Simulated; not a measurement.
Calculated field gradients at the nuclei for Al2CoO4

The cell is a computed structure from the Materials Project (it need not be an observed phase), ions relaxed with PBE at fixed cell.

Space group Fd-3m:1 (No. 227); a = 8.0804 Å.

```csv
site,Wyckoff,site symmetry,x,y,z
Al,16d,.-3m,0.3750,0.1250,0.8750
Co,8a,-43m,0.5000,0.5000,0.0000
O,32e,.3m,0.6110,0.8890,0.1110
```

One atom of each set is listed; the run and its k-mesh use a cell of 14 atoms with edges of 5.71, 5.71, 5.71 Å.

Method: Kohn–Sham DFT, LDA, plane waves and PAW, scalar-relativistic, collinear spin, 420 eV cutoff, Γ-centred 7×7×7 k-points, Fermi–Dirac smearing 0.02 eV. Start moments as typed (μB): 3 on each Co, none on the rest.

V_zz is the principal component of the electric field gradient with the largest magnitude, η = (V_xx − V_yy)/V_zz and C_Q = eQV_zz/h.

Al-27: I = 5/2, Q = 146.6 mb; Co-59: I = 7/2, Q = 420.0 mb; ¹⁷O: I = 5/2, Q = -25.58 mb. Q values from Pyykkö, Mol. Phys. 116, 1328 (2018).

```json
{"site": "Al", "atoms": "4", "first shell": "6 O at 1.91 Å", "V_xx, V_yy, V_zz (10²¹ V/m²)": "0.47, 0.47, -0.95", "η": "0.00", "C_Q (MHz)": "-3.36"}
{"site": "Co", "atoms": "2", "first shell": "4 O at 1.95 Å", "V_xx, V_yy, V_zz (10²¹ V/m²)": "0.00, 0.00, 0.00", "η": "–", "C_Q (MHz)": "0"}
{"site": "O", "atoms": "8", "first shell": "3 Al at 1.91 Å, 1 Co at 1.95 Å", "V_xx, V_yy, V_zz (10²¹ V/m²)": "-0.89, -0.89, 1.78", "η": "0.00", "C_Q (MHz)": "-1.10"}
```

An axis of threefold or higher order runs through Al and O, so V_zz lies along it and η is zero. Co sits on a cubic site, where every gradient vanishes.

At this cell the LDA pressure is -6 GPa, so with LDA the cell would shrink if it were relaxed. Runs of this kind can end above the lowest electronic state. With a gap of 0.3 eV on this mesh, small gradients can still move by 0.1 × 10²¹ V/m² or more as the k-mesh gets denser. Measured CoAl2O4 orders antiferromagnetically, but in this run all moments are parallel, as the start or the cell imposes: fields and spin densities carried over to other atoms belong to this order alone, and gaps, moments and gradients can differ too.

Cost: the run behind this (14 atoms in its input) took 24 s (wall time) on 4 threads of Arm Neoverse N1, with a peak memory of 0.72 GiB. Command: `dft run input.yaml --threads 4 --pin off --max-ram 10240MiB --backend cpu --events-out ev --progress --plain --runs-dir out`. The host was shared, and the program was a development build.
